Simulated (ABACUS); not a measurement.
The system is CaC2.

```
CELL_PARAMETERS angstrom
-1.93430 1.93430 3.20211
1.93430 -1.93430 3.20211
1.93430 1.93430 -3.20211
ATOMIC_POSITIONS crystal
Ca 0.00000 0.00000 0.00000
C 0.40211 0.40211 0.00000
C 0.59789 0.59789 0.00000
```

The cell comes from a database or a generator and needn't be the stable form of this composition.

A run of ABACUS 3.10.1 on this cell left the log below. Logs are shortened: lines on timing, memory, paths and dates and some standing lists are left out, and cuts for length are marked.

```text
ABACUS v3.10.1

               Atomic-orbital Based Ab-initio Computation at UStc

 ------------------------------------------------------------------------------------

 READING GENERAL INFORMATION
                           global_out_dir = OUT.CaC2/
                           global_in_card = INPUT
                               pseudo_dir = ./
                              orbital_dir =
                                    DSIZE = 4
                                    GSIZE = 1

 READING UNITCELL INFORMATION
                                    ntype = 2
                  lattice constant (Bohr) = 1.88973
              lattice constant (Angstrom) = 1

 READING ATOM TYPE 1
                               atom label = Ca
                      L=0, number of zeta = 1
                      L=1, number of zeta = 1
                      L=2, number of zeta = 1
             number of atom for this type = 1

 READING ATOM TYPE 2
                               atom label = C
                      L=0, number of zeta = 1
                      L=1, number of zeta = 1
                      L=2, number of zeta = 1
             number of atom for this type = 2

                        TOTAL ATOM NUMBER = 3
DIRECT COORDINATES
    atom                   x                   y                   z     mag                  vx                  vy                  vz
taud_Ca1            0.0000000000        0.0000000000        0.0000000000  0.0000        0.0000000000        0.0000000000        0.0000000000
taud_C1            0.4021072800        0.4021072800        0.0000000000  0.0000        0.0000000000        0.0000000000        0.0000000000
taud_C2            0.5978927200        0.5978927200        0.0000000000  0.0000        0.0000000000        0.0000000000        0.0000000000

                          Volume (Bohr^3) = 323.4
[... 304 lines left out ...]
----------------------------------------------------------
     Energy           Rydberg                 eV
----------------------------------------------------------
 E_KohnSham     -101.5179207369      -1381.2221711346
 E_KS(sigma->0) -101.5179207361      -1381.2221711230
 E_Harris       -101.5177647849      -1381.2200492989
 E_band         -11.0643227041       -150.5378332866
 E_one_elec     -30.1867477046       -410.7117728715
 E_Hartree      21.0978246346        287.0506304357
 E_xc           -23.1078786207       -314.3988179343
 E_Ewald        -69.3211190445       -943.1622107414
 E_entropy(-TS) -0.0000000017        -0.0000000232
 E_descf        0.0000000000         0.0000000000
 E_exx          0.0000000000         0.0000000000
 E_Fermi        0.4189420806         5.6999994283
----------------------------------------------------------

 charge density convergence is achieved
 final etot is -1381.2221711 eV
 EFERMI = 5.6999994283 eV

 STATE ENERGY(eV) AND OCCUPATIONS    NSPIN == 1
 1/26 kpoint (Cartesian) = 0.0000 0.0000 0.0000 (4081 pws)
       1       -34.0259     0.00200000
       2       -15.0293     0.00200000
       3       -15.0293     0.00200000
       4       -14.9074     0.00200000
       5       -7.89526     0.00200000
       6        2.34331     0.00200000
       7        2.73122     0.00200000
       8        4.04791     0.00200000
       9        4.04791     0.00200000
      10        8.24968    1.42807e-25
      11        8.24968    1.42807e-25
      12        10.2366    7.87500e-43
      13        14.2359    1.44311e-77
[... 61 lines left out ...]
 6/26 kpoint (Cartesian) = 0.12925 0.25849 0.078073 (4050 pws)
       1       -34.0157     0.00800000
       2       -15.1805     0.00800000
       3       -15.0260     0.00800000
       4       -14.9412     0.00800000
       5       -7.45142     0.00800000
       6       0.752349     0.00800000
       7        2.66880     0.00800000
       8        3.21425     0.00800000
       9        4.18338     0.00800000
      10        9.89637    2.84363e-39
      11        10.9483    2.07396e-48
      12        11.1247    6.08686e-50
      13        11.3180    1.27572e-51

[... levels at 20 further k points ...]

------------------------------------------------------------------------------------------
 TOTAL-FORCE (eV/Angstrom)
------------------------------------------------------------------------------------------
                       Ca1         0.0000000000         0.0000000000         0.0000000000
                        C1         0.0000000000         0.0000000000        -0.4959983255
                        C2         0.0000000000         0.0000000000         0.4959983255
------------------------------------------------------------------------------------------

----------------------------------------------------------------
 TOTAL-STRESS (KBAR)
----------------------------------------------------------------
         5.7173579944         0.0000000000         0.0000000000
         0.0000000000         5.7173579944        -0.0000000000
         0.0000000000         0.0000000000        14.5068651972
----------------------------------------------------------------
 TOTAL-PRESSURE: 8.647194 KBAR

 --------------------------------------------
 !FINAL_ETOT_IS -1381.2221711345989661 eV
 --------------------------------------------
```

Task: What input gives this log?

Result: Single point with PBE, no spin polarisation. The files as run (others can give the same):

INPUT
```
INPUT_PARAMETERS
suffix              CaC2
calculation         scf
basis_type          pw
pseudo_dir          ./
symmetry            1
dft_functional      pbe
ecutwfc             82
pseudo_rcut         10
nspin               1
nbands              13
ks_solver           dav
smearing_method     fd
smearing_sigma      0.00367493
scf_thr             1e-08
scf_nmax            100
mixing_type         broyden
mixing_beta         0.7
cal_force           1
cal_stress          1
kpar                4
```

STRU
```
ATOMIC_SPECIES
Ca 40.0780 Ca.upf
C 12.0110 C.upf

LATTICE_CONSTANT
1.8897261246

LATTICE_VECTORS
-1.9342985994 1.9342985994 3.2021112425
1.9342985994 -1.9342985994 3.2021112425
1.9342985994 1.9342985994 -3.2021112425

ATOMIC_POSITIONS
Direct

Ca
0.0
1
0.0000000000 0.0000000000 0.0000000000 1 1 1

C
0.0
2
0.4021072800 0.4021072800 0.0000000000 1 1 1
0.5978927200 0.5978927200 0.0000000000 1 1 1
```

KPT
```
K_POINTS
0
Gamma
10 10 10 0 0 0
```

Potentials or basis: PseudoDojo NC SR 0.4.1 PBE standard, plane waves.
The run is started by
```sh
$ OMP_NUM_THREADS=1 mpirun -np 4 abacus > log
```

The PBE single point behind this (3 atoms in its input) took 17 s on 4 MPI ranks of Intel Xeon 6975P-C (Granite Rapids). The host was shared with other jobs.
